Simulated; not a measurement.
## Field gradients of H₃OF from run to run

Cell of run 1: a structure deposited in the COD, taken as it stands.

Space group Pnma (No. 62); a = 6.2100, b = 4.1720, c = 6.1950 Å.

| site | Wyckoff | site symmetry | x | y | z |
| --- | --- | --- | --- | --- | --- |
| H1 | 8d | 1 | 0.3960 | 0.4540 | 0.2620 |
| H9 | 4c | .m. | 0.3070 | 0.2500 | 0.0530 |
| O | 4c | .m. | 0.4113 | 0.2500 | 0.1755 |
| F | 4c | .m. | 0.3510 | 0.7500 | 0.3779 |

One atom of each set is listed.

Relaxed positions (PBE, cell held):

H1 (0.3883, 0.4540, 0.2647)
H9 (0.3027, 0.2500, 0.0476)
O (0.4138, 0.2500, 0.1728)
F (0.3518, 0.7500, 0.3771)

All runs are DFT with the program (plane waves and PAW, scalar-relativistic unless spin–orbit coupling is named, Γ-centred meshes, Fermi–Dirac smearing where given) in this cell.

Run 1: PBE, atoms as given; 420 eV, 4×5×4 k-points, smearing 0.02 eV.
Run 2: PBE, atoms relaxed; 420 eV, 4×5×4 k-points, smearing 0.02 eV.
Run 3: r2SCAN, at the relaxed atoms; 500 eV, 4×5×4 k-points, smearing 0.02 eV.

```
run  H1 V_zz (η)  H9 V_zz (η)     O V_zz (η)    F V_zz (η)
  1  2.38 (0.15)  2.66 (0.16)  -13.12 (0.05)  -6.37 (0.08)
  2            ?            ?              ?             ?
  3  1.77 (0.16)  1.72 (0.20)  -11.78 (0.03)  -6.68 (0.03)
```

V_zz in 10²¹ V/m².

Q: Estimate the row of run 2.

A: H1: 1.89 (0.15); H9: 1.84 (0.18); O: -11.62 (0.03); F: -6.87 (0.03). It lies nearest to run 3, from whose tensors on these sites it differs by 0.19 at most (largest principal value of the difference, on F). Taken one at a time, the positions of the atoms (as given or relaxed) move the tensors on these sites by up to 1.76 (largest principal value of the change, on O), the functional (r2SCAN with its higher cutoff) by 0.19 (F).

In runs 1, 3 the atoms aren't at the calculated equilibrium (largest force 1.2, 0.37 eV/Å).

Timing: 3 timed runs behind this (inputs of 20 atoms) needed 16 to 56 s of wall time each, on one thread of Arm Neoverse V2. Launch command: `dft run input.yaml --threads 1 --pin off --max-ram 2560MiB --backend cpu --events-out ev --progress --plain --runs-dir out`. The hosts were shared, so the times are rough. The program was a development build.
